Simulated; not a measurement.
# Rb3Mg (Imm2): convergence with wavefunction cutoff

Aim: find how far wavefunction cutoff must go before the results for Rb3Mg settle, at PBE. This setting moves, with any that are tied to it; all else stays.

Program: an electronic-structure code. These are calculated values, not measurements. Logs are shortened: lines on timing, memory, paths and dates and some standing lists are left out, and cuts for length are marked.

## Step 1: Starting point

It takes space group Imm2 (No. 44, orthorhombic). Conventional cell: a = 5.035 Å, b = 14.565 Å, c = 7.422 Å, α = 90.00°, β = 90.00°, γ = 90.00°. Around Rb (site symmetry m) lie 2 Mg at 4.00 Å. Rb (site symmetry mm2) has 2 Mg at 4.18 Å as nearest neighbours. Mg (site symmetry mm2) has 6 Rb at 4.00 to 4.18 Å as nearest neighbours.

The cell comes from a database or a generator and needn't be the stable form of this composition.

## Step 2: With wavefunction cutoff 400 eV

The input, input.yaml:

```yaml
crystal:
  lattice:
    - [-2.517592, 7.282531, 3.711235]
    - [2.517592, -7.282531, 3.711235]
    - [2.517592, 7.282531, -3.711235]
  atoms:
    - { symbol: Rb, position: [0.657782, 0.949149, 0.708633] }
    - { symbol: Rb, position: [0.909617, 0.409617, 0.5] }
    - { symbol: Rb, position: [0.240516, 0.949149, 0.291367] }
    - { symbol: Mg, position: [0.358756, 0.358756, 0.0] }
hamiltonian:
  xc: pbe
  pseudopotentials: { kind: nc }
kpoints:
  mp_grid: { grid: [6, 6, 6] }
scf:
  occupations: { method: cold, width: 0.05 }
output:
  forces: true
  stress: true
  eigenvalues: true
basis:
  ecutwfc: "400 eV"
```

Potentials or basis: NC.

The run is started by

```bash
> dft run input.yaml --threads 2 --pin off --max-ram 5632MiB --backend cpu --events-out ev --progress --plain --runs-dir out
```

It took 12 s on 2 threads of Arm Neoverse V2, shared host; peak memory 0.48 GiB.

Results:

| Property | Result |
| --- | --- |
| Free energy | -3759.8345 eV |
| Pressure | 0.1 GPa |
| Largest force | 0.021 eV/Å |
| Band gap on the k mesh | none (metal or under the smearing width) |

## Step 3: With wavefunction cutoff 500 eV

input.yaml: that of step 2 with these lines changed.

```diff
@@ -22,2 +22,2 @@
 basis:
-  ecutwfc: "400 eV"
+  ecutwfc: "500 eV"
```

Potentials or basis: NC.

The run is started by

```bash
> dft run input.yaml --threads 2 --pin off --max-ram 5632MiB --backend cpu --events-out ev --progress --plain --runs-dir out
```

Wall time 17 s (2 threads of Arm Neoverse V2, shared host); peak memory 0.57 GiB.

Results:

- Free energy: -3794.9527 eV
- Pressure: 0.1 GPa
- Largest force: 0.019 eV/Å
- Band gap on the k mesh: none (metal or under the smearing width)

## Step 4: With wavefunction cutoff 600 eV

input.yaml: that of step 3 with these lines changed.

```diff
@@ -22,2 +22,2 @@
 basis:
-  ecutwfc: "500 eV"
+  ecutwfc: "600 eV"
```

The run is started by

```bash
> dft run input.yaml --threads 2 --pin off --max-ram 5632MiB --backend cpu --events-out ev --progress --plain --runs-dir out
```

Run time: 23 s. Hardware: 2 threads of Arm Neoverse V2, shared host; peak memory 0.71 GiB.

What came out:

```
Free energy            : -3810.6374 eV
Pressure               : 0.1 GPa
Largest force          : 0.023 eV/Å
Band gap on the k mesh : none (metal or under the smearing width)
```

## Step 5: With wavefunction cutoff 700 eV

input.yaml: that of step 4 with these lines changed.

```diff
@@ -22,2 +22,2 @@
 basis:
-  ecutwfc: "600 eV"
+  ecutwfc: "700 eV"
```

The run is started by

```bash
> dft run input.yaml --threads 2 --pin off --max-ram 5632MiB --backend cpu --events-out ev --progress --plain --runs-dir out
```

Wall time 28 s (2 threads of Arm Neoverse V2, shared host); peak memory 0.83 GiB.

Results:

```yaml
Free_energy: -3816.7711 eV
Pressure: 0.0 GPa
Largest_force: 0.022 eV/Å
Band_gap_on_the_k_mesh: none (metal or under the smearing width)
```

## Step 6: With wavefunction cutoff 850 eV

input.yaml: that of step 5 with these lines changed.

```diff
@@ -22,2 +22,2 @@
 basis:
-  ecutwfc: "700 eV"
+  ecutwfc: "850 eV"
```

Potentials or basis: NC.

The run is started by

```bash
> dft run input.yaml --threads 2 --pin off --max-ram 5632MiB --backend cpu --events-out ev --progress --plain --runs-dir out
```

Wall time 37 s (2 threads of Arm Neoverse V2, shared host); peak memory 1.1 GiB.

It converged, with:

```yaml
Free_energy: -3819.1806 eV
Pressure: 0.0 GPa
Largest_force: 0.022 eV/Å
Band_gap_on_the_k_mesh: none (metal or under the smearing width)
```

## Step 7: With wavefunction cutoff 1000 eV

input.yaml: that of step 6 with these lines changed.

```diff
@@ -22,2 +22,2 @@
 basis:
-  ecutwfc: "850 eV"
+  ecutwfc: "1000 eV"
```

The run is started by

```bash
> dft run input.yaml --threads 2 --pin off --max-ram 5632MiB --backend cpu --events-out ev --progress --plain --runs-dir out
```

Wall time 48 s (2 threads of Arm Neoverse V2, shared host); peak memory 1.3 GiB.

The run converged. Its results:

| Item | Value |
| --- | --- |
| Free energy | -3819.4656 eV |
| Pressure | 0.0 GPa |
| Largest force | 0.022 eV/Å |
| Band gap on the k mesh | none (metal or under the smearing width) |

## Step 8: With wavefunction cutoff 1200 eV

input.yaml: that of step 7 with these lines changed.

```diff
@@ -22,2 +22,2 @@
 basis:
-  ecutwfc: "1000 eV"
+  ecutwfc: "1200 eV"
```

The run is started by

```bash
> dft run input.yaml --threads 2 --pin off --max-ram 5632MiB --backend cpu --events-out ev --progress --plain --runs-dir out
```

Wall time 67 s (2 threads of Arm Neoverse V2, shared host); peak memory 1.6 GiB.

Results (log left out):

| Item | Value |
| --- | --- |
| Free energy | -3819.4799 eV |
| Pressure | 0.0 GPa |
| Largest force | 0.022 eV/Å |
| Band gap on the k mesh | none (metal or under the smearing width) |

## Step 9: With wavefunction cutoff 1400 eV

input.yaml: that of step 8 with these lines changed.

```diff
@@ -22,2 +22,2 @@
 basis:
-  ecutwfc: "1200 eV"
+  ecutwfc: "1400 eV"
```

Potentials or basis: NC.

The run is started by

```bash
> dft run input.yaml --threads 2 --pin off --max-ram 5632MiB --backend cpu --events-out ev --progress --plain --runs-dir out
```

Wall time 86 s (2 threads of Arm Neoverse V2, shared host); peak memory 2 GiB.

Results (log left out):

```
Free energy            : -3819.4806 eV
Pressure               : 0.0 GPa
Largest force          : 0.022 eV/Å
Band gap on the k mesh : none (metal or under the smearing width)
```

## Step 10: With wavefunction cutoff 1700 eV

input.yaml: that of step 9 with these lines changed.

```diff
@@ -22,2 +22,2 @@
 basis:
-  ecutwfc: "1400 eV"
+  ecutwfc: "1700 eV"
```

Potentials or basis: NC.

The run is started by

```bash
> dft run input.yaml --threads 2 --pin off --max-ram 5632MiB --backend cpu --events-out ev --progress --plain --runs-dir out
```

The log of the run:

```text
Warning: RAYON_NUM_THREADS=2 ignored (pool sized by the plan → 2); use --threads N
Engine: dft, aarch64-unknown-linux-gnu
Pseudopotentials: kind: nc
Pseudopotential: Rb, nc, valence charge 9, recommended cutoff 630 eV (normal), Rb.nc.paw
Pseudopotential: Mg, nc, valence charge 10, recommended cutoff 1142.878222 eV (normal), Mg.nc.paw
Functional definition: PBE
  parameter kappa = 0.804
  parameter beta = 0.06672455060314922
  exchange = pbe_x(kappa = kappa, mu = beta*pi^2/3)
  correlation = pbe_c(beta = beta)
Crystal: 4 atoms, lattice volume = 272.174 Å³
Basis set: ecut = 1700 eV, 43369 PW (Γ), exchange–correlation on 240×240×240 points (8 copies of the dense FFT grid, shifted against one another)
Bands: 23, of which v1, the nominal top of the filled ones, is band 19 counted from 1 (18 counted from 0)
Symmetry: 4 space group operations
Space group: Imm2 (ITA 44), of the structure as read, at distance tolerance 6.5e-5 Å
k-points: 46 of 216 (time reversal used)
Non-local potential: Rb, projectors of the file, l = 0: 2, l = 1: 2, l = 2: 2, l = 3: 1
Non-local potential: Mg, projectors of the file, l = 0: 2, l = 1: 2
Initial density: superposition of atomic densities (chi_scale 0.1, normalization cell, long waves kept (reshape's long-wave potential 0.01 eV rms))
Initial wavefunctions: pseudopotential atomic-orbital guess
Functional: x = pbe(κ = 0.804, μ = 0.2195149727645171), c = pbe(β = 0.06672455060314922)
SCF iter   1: F=—  HF=-3819.700111 eV  |F-HF|=—  |Δ(HF+E_count)|=         —  Δρ=1.17e-2  dr2=5.29e-1  ethr=3.10e-3  ⟨swp⟩=9.2  Hψ=6188  notcnv=0
preconditioner: auto → Kerker (q_TF=auto, 1.956 Å⁻¹)  [metal: Δε(μ)=0.010 eV  Ē_g=2.305 eV  σ=0.050 eV  W_gap=0.14  n_scr=38 (ndim 8)  ℏωp=5.0 eV  f_vac=0.000  D(μ)=2.52/eV (n_scr^D=6)]
SCF iter   2: F=—  HF=-3819.558664 eV  |F-HF|=—  |Δ(HF+E_count)|=   1.41e-1  S|Δr|=    0.00e0  Δρ=5.61e-3  dr2=2.15e-1  ethr=1.43e-3  ⟨swp⟩=2.1  Hψ=1491  notcnv=0
SCF iter   3: F=—  HF=-3819.482851 eV  |F-HF|=—  |Δ(HF+E_count)|=   7.58e-2  S|Δr|=    0.00e0  Δρ=2.00e-3  dr2=7.04e-3  ethr=5.82e-4  ⟨swp⟩=3.5  Hψ=2901  notcnv=0  defer=2
SCF iter   4: F=—  HF=-3819.481575 eV  |F-HF|=—  |Δ(HF+E_count)|=   1.28e-3  S|Δr|=    0.00e0  Δρ=6.38e-4  dr2=1.40e-3  ethr=1.90e-5  ⟨swp⟩=2.0  Hψ=1940  notcnv=0  defer=10
SCF iter   5: F=—  HF=-3819.481630 eV  |F-HF|=—  |Δ(HF+E_count)|=   5.48e-5  S|Δr|=    0.00e0  Δρ=5.99e-4  dr2=6.47e-4  ethr=3.78e-6  ⟨swp⟩=2.0  Hψ=1897  notcnv=0  defer=10
SCF iter   6: F=—  HF=-3819.481412 eV  |F-HF|=—  |Δ(HF+E_count)|=   2.18e-4  S|Δr|=    0.00e0  Δρ=1.00e-4  dr2=1.29e-5  ethr=1.75e-6  ⟨swp⟩=2.0  Hψ=1897  notcnv=0  defer=10
SCF iter   7: F=—  HF=-3819.481360 eV  |F-HF|=—  |Δ(HF+E_count)|=   5.17e-5  S|Δr|=    0.00e0  Δρ=1.36e-5  dr2=1.08e-6  ethr=3.48e-8  ⟨swp⟩=2.0  Hψ=1912  notcnv=0  defer=11
SCF iter   8: F=—  HF=-3819.481360 eV  |F-HF|=—  |Δ(HF+E_count)|=   7.15e-8  S|Δr|=    0.00e0  Δρ=5.04e-6  dr2=1.04e-7  ethr=2.91e-9  ⟨swp⟩=2.0  Hψ=1806  notcnv=0  defer=11
SCF iter   9: F=-3819.481360 eV  HF=-3819.481360 eV  |F-HF|=7.53e-10  |Δ(HF+E_count)|=  3.18e-10  S|Δr|=    0.00e0  Δρ=8.68e-7  dr2=6.00e-9  ethr=2.70e-10  ⟨swp⟩=11.2  Hψ=5666  notcnv=0
SCF 1 converged in 9 iterations: F = -3819.481360 eV  dr2 = 6.00e-9
SCF converged after 9 iterations
Stability not checked: this state was not tested for a lower state beside it, because cold or Methfessel-Paxton smearing, or corrected tetrahedra, fill the levels in a way that the test cannot read (fill_not_monotonic; see scf.lower_state_search)
Free energy (F): -3819.481360 eV
Harris-Foulkes:  -3819.481360 eV  (|F-HF|=7.53e-10)
Internal energy: -3819.482383 eV  (E = F + TS)
E sigma→0 (E₀):  -3819.481701 eV
Entropy (-TS):   0.001023 eV (0.256 meV/atom)
Fermi energy:    2.575336 eV
Step filling:    the computed levels leave a gap of 0.0319 eV = 0.6 smearing widths at the electron count; against every level under it full and every level over it empty, smearing changes F+E_penalty+E_count by +0.770 meV and its σ→0 estimate by +0.429 meV
--- Per-component energies (eV) ---
  E_band       = -729.234372
  E_kinetic    = 1508.789114
  E_local      = -3522.231358  (includes V_loc(G=0)·N_el)
  E_nonlocal   = -591.198429
  E_hartree    = 1287.874992
  E_xc         = -781.147863
  E_vxc        = -700.344038  (∫ρ·V_xc dr)
  E_ewald      = -1721.568838
  E_smearing   = 0.001023  (= −TS)
  E_closure    = -0.000000  (closes the sum)
  Σ components = -3819.481360   (vs F -3819.481360, Δ=0.00e0)
--- Forces (eV/Å), atoms counted from 1 ---
  atom   1  Rb     0.00000000     0.00604695    -0.01556539
  atom   2  Rb     0.00000000     0.00000000     0.00896315
  atom   3  Rb     0.00000000    -0.00604695    -0.01556539
  atom   4  Mg     0.00000000     0.00000000     0.02217042
  max |Σ_I F_I| component: 2.80e-6 eV/Å
--- Stress (GPa, compression-positive) ---
        0.015206       0.000000       0.000000
        0.000000       0.048219       0.000000
        0.000000       0.000000       0.026728
  P = ⅓ Tr σ = 0.0301 GPa (0.301 kbar)
--- Band table (eV; the first three rows and the last of 46) ---
  k-point 0: bands = ["-74.2463", "-41.0125", "-41.0101", "-41.0088", "-26.1445", "-26.1359", "-26.1007", "-10.3431", "-10.2741", "-10.2436", "-10.2337", "-10.2011", "-10.1845", "-10.1721", "-10.1595", "-10.1526", "-0.5395", "2.1354", "2.7833", "2.9878", "3.6347", "3.7096", "4.0243"]
  k-point 1: bands = ["-74.2463", "-41.0125", "-41.0101", "-41.0088", "-26.1436", "-26.1361", "-26.1005", "-10.3333", "-10.2669", "-10.2470", "-10.2456", "-10.2088", "-10.1972", "-10.1742", "-10.1700", "-10.1539", "-0.3525", "2.1423", "2.9744", "3.0570", "3.6186", "3.8156", "4.0287"]
  k-point 2: bands = ["-74.2463", "-41.0125", "-41.0101", "-41.0088", "-26.1413", "-26.1370", "-26.0999", "-10.3080", "-10.2701", "-10.2582", "-10.2529", "-10.2356", "-10.2115", "-10.1916", "-10.1780", "-10.1556", "0.1395", "2.1551", "2.8239", "3.1369", "3.3441", "3.7749", "4.2301"]
  k-point 45: bands = ["-74.2463", "-41.0125", "-41.0101", "-41.0088", "-26.1442", "-26.1360", "-26.1010", "-10.3463", "-10.2367", "-10.2336", "-10.2326", "-10.2261", "-10.1852", "-10.1840", "-10.1644", "-10.1568", "-0.2102", "1.0950", "2.5936", "3.0036", "4.1511", "4.1961", "5.0400"]
```

Wall time 1.9 min (2 threads of Arm Neoverse V2, shared host); peak memory 2.6 GiB.

Results:

```
Free energy            : -3819.4814 eV
Pressure               : 0.0 GPa
Largest force          : 0.022 eV/Å
Band gap on the k mesh : none (metal or under the smearing width)
```

## Step 11: Result

```
wavefunction cutoff  energy less the tightest run, at zero smearing (meV/atom)  pressure (GPa)  largest force (eV/Å)  SCF cycles  CPU time (s)  peak memory (GiB)
             400 eV                                                   14911.70            0.07                 0.021           8            23               0.48
             500 eV                                                    6132.14            0.06                 0.019           8            34               0.57
             600 eV                                                    2210.99            0.05                 0.023           9            45               0.71
             700 eV                                                     677.56            0.04                 0.022           9            55               0.83
             850 eV                                                      75.19            0.03                 0.022           8            73                1.1
            1000 eV                                                       3.94            0.03                 0.022           9            95                1.3
            1200 eV                                                       0.37            0.03                 0.022           9           130                1.6
            1400 eV                                                       0.20            0.03                 0.022           9           170                  2
            1700 eV                                                       0.00            0.03                 0.022           9           220                2.6
```

Against the tightest run, the energy stays within 1 meV/atom from 1200 eV on; the pressure stays within 0.1 GPa from 400 eV on; the largest force stays within 0.005 eV/Å from 400 eV on. The tightest run that finished is the yardstick and may itself not be fully converged.
